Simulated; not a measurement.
**Two states of KFeS₂O₈**

```
CELL_PARAMETERS angstrom
4.03694 2.55689 0.00000
4.03694 -2.55689 0.00000
0.66062 0.00000 -7.75353
ATOMIC_POSITIONS crystal
Fe 0.00000 0.00000 0.00000
K 0.00000 0.00000 0.50000
S 0.37000 0.37000 0.79800
S 0.63000 0.63000 0.20200
O 0.23690 0.23690 0.93720
O 0.76310 0.76310 0.06280
O 0.31240 0.31240 0.63000
O 0.68760 0.68760 0.37000
O 0.70710 0.24110 0.81900
O 0.75890 0.29290 0.18100
O 0.29290 0.75890 0.18100
O 0.24110 0.70710 0.81900
```

Single point with PBE, with U_eff = 4.0 eV on Fe d (all-electron-ortho-atomic projectors). Cutoff 420 eV, PAW datasets, 4×4×3 Γ-centred k mesh, fermi-dirac filling (width 0.1 eV).

State A: no moments (no spin polarisation). State B: Fe1 up (collinear spin).

Compare the two self-consistent states.

State B is lower by 179.7 meV an atom at zero smearing; in free energy at this smearing B lies -172.9 meV an atom from A.

```csv
state,free energy (meV/atom),largest moment in a small sphere (μB),net moment (μB/cell),gap on mesh (eV),pressure (GPa),largest force (eV/Å)
A,172.9,0.00,0.00,metal,7.5,2.42
B,0.0,3.93,5.00,2.03,12.3,2.34
```

Origin: a database entry at a rescaled volume. Caveats: an odd or shifted mesh can miss the band edges, so this level's true gap may be smaller; forces this large suggest misplaced atoms in the database entry; atoms or cell far from equilibrium; gaps of Fe, Co and Ni magnets come out low on these datasets; odd electron count without spin polarisation, so a magnetic state may lie lower; the k mesh is coarse if the cell is a metal.

Cost: of two timed runs behind this (inputs of 12 atoms), the shorter took 13 s of wall time and the longer 1.8 min, on 2 threads (processor not recorded). The program was a development build.
